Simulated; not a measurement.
Runs of the program on Al2O3. Symmetry: R-3, No. 148, trigonal system. The conventional cell has a = 4.798 Å, b = 4.798 Å, c = 13.388 Å, α = 90.00°, β = 90.00°, γ = 120.00°. Al (site symmetry 3) is surrounded by 6 O at 1.83 to 2.00 Å. Al (site symmetry -3) has 6 O at 1.92 Å as nearest neighbours. Al (site symmetry -3) has 6 O at 1.91 Å as nearest neighbours. O (site symmetry 1) has 4 Al at 1.83 to 2.00 Å as nearest neighbours. Measurements of this composition are mostly on another form, of space group No. 167.

```tsv
level	cutoff (eV)	gap on the mesh (eV)	pressure (GPa)	relaxed volume (Å³/atom)
LDA	420	6.18	0.0	8.74
PBEsol+D4	420	5.96	0.0	(b)
BLYP+D4	420	6.12	0.0	(a)
r2SCAN	500	6.90	0.0	(c)
```

Alike in all rows: task relaxation of cell and atoms; potentials or basis built-in PAW; no spin polarisation; cell relaxed; k mesh 7 × 7 × 7; smearing fermi-dirac 0.05 eV.

**Question.** Estimate the missing entries.

**Answer.** (a) 8.95; (b) 8.88; (c) 8.92.

Caveats: odd divisions of the mesh miss points on the zone boundary, where band edges often lie, so the gap on the mesh can be too wide; the plane-wave basis is chosen anew once the cell has moved, so the energies of steps on either side of that aren't comparable; the PAW data sets come from PBE, with cores solved anew for the run's functional, which leaves a small shift of forces and pressure.

A k mesh can miss the band edges.

Runs at the PBE level aren't shown here.

Wall-clock times with 10 atoms in the input: LDA cell relaxation, 20 s; PBEsol+D4 cell relaxation, 20 s; BLYP+D4 cell relaxation, 27 s; r2SCAN cell relaxation, 35 s. They ran on 4 threads of Arm Neoverse V1 or Arm Neoverse V2. The times give a sense of scale, and aren't a controlled comparison. The hosts were shared with other jobs. The program was a development build.
